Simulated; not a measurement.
**ZrO₂ (P2_1/c): gap against strain (epitaxial in the xy plane)**

A 12-atom cell of ZrO₂ (P2_1/c) from a materials database, relaxed with r2SCAN, then strained (epitaxial in the xy plane; changes of length per length, axes as in the cell below) with the atoms relaxed again within the symmetry that is left. It is monoclinic, P2_1/c (No. 14); conventional cell a = 5.154 Å, b = 5.226 Å, c = 5.331 Å, β = 99.4°, 11.80 Å³ an atom. Around Zr lie 7 O at 2.05–2.27 Å; around O lie 3 Zr at 2.05–2.16 Å; around O lie 4 Zr at 2.15–2.27 Å. Spin-unpolarised throughout; all numbers are computed.

```yaml
crystal:
  lattice:
    - [5.15391, 0.00000, 0.00128]
    - [0.00000, 5.22593, 0.00000]
    - [-0.87255, 0.00000, 5.25890]
  atoms:
    - { symbol: Zr, position: [0.72387, 0.95788, 0.79028] }
    - { symbol: Zr, position: [0.72387, 0.54212, 0.29028] }
    - { symbol: Zr, position: [0.27613, 0.45788, 0.70972] }
    - { symbol: Zr, position: [0.27613, 0.04212, 0.20972] }
    - { symbol: O, position: [0.06891, 0.16702, 0.84457] }
    - { symbol: O, position: [0.06891, 0.33298, 0.34457] }
    - { symbol: O, position: [0.55036, 0.25729, 0.02213] }
    - { symbol: O, position: [0.44964, 0.75729, 0.47787] }
    - { symbol: O, position: [0.55036, 0.24271, 0.52213] }
    - { symbol: O, position: [0.44964, 0.74271, 0.97787] }
    - { symbol: O, position: [0.93109, 0.66702, 0.65543] }
    - { symbol: O, position: [0.93109, 0.83298, 0.15543] }
```

Gaps are the least over each mesh (PBE 6×6×6, r2SCAN 6×6×6, HSE06 4×4×4 when unstrained) and the special points, which keep their unstrained names; stress is the change from the unstrained cell, compression positive.

| strain (%) | free normal strain (%) | gap, PBE (eV) | gap, r2SCAN (eV) | gap, HSE06 (eV) | edges, HSE06 | in-plane stress, r2SCAN (GPa) | energy rise, r2SCAN (meV/atom) |
| --- | --- | --- | --- | --- | --- | --- | --- |
| -3.0 | +3.04 | 3.982 | 4.490 | 5.577 | Γ → Y₂ | +12.22 | 26.9 |
| -2.0 | +2.14 | 3.864 | 4.362 | 5.431 | (0.354, 0, 0.120) → Y₂ | +8.06 | 12.0 |
| -1.0 | +1.06 | 3.728 | 4.223 | 5.276 | Γ → Y₂ | +4.08 | 3.0 |
| 0.0 | 0.00 | 3.663 | 4.155 | 5.208 | Γ → Y₂ | 0.00 | 0.0 |
| +1.0 | -0.98 | 3.630 | 4.119 | 5.172 | Γ → Y₂ | -3.99 | 3.0 |
| +2.0 | -1.88 | 3.600 | 4.081 | 5.140 | Γ → (0.443, 0, 0.146) | -7.82 | 11.7 |
| +3.0 | -2.69 | 3.570 | 4.047 | 5.109 | Γ → (0.432, 0, 0.177) | -11.40 | 25.9 |

Between zero and the nearest strains the slope of the HSE06 gap against strain is -0.068 eV per percent for negative and -0.035 for positive strain.

Where an edge lies off the special points, it is a point of the mesh or the k point where a search put PBE's edge or least direct gap, reused for the other functionals, whose own edges may lie a little apart.

Coordinates of k points refer to the reciprocal vectors of the primitive cell of the runs.

The meshes of the hybrids are coarse, so their gaps aren't converged to the digits shown.

Wall times with 12 atoms in the input: PBE single point (7 runs), 5.4 to 27 s each; r2SCAN single point (7 runs), 6.3 to 24 s each; HSE06 single point (7 runs), 80 s to 1.8 min each. They ran on one NVIDIA H100 GPU, with 2 threads of AMD EPYC 7R13 (Zen 3). This isn't a like-for-like benchmark. The hosts were shared, and the program was a development build.
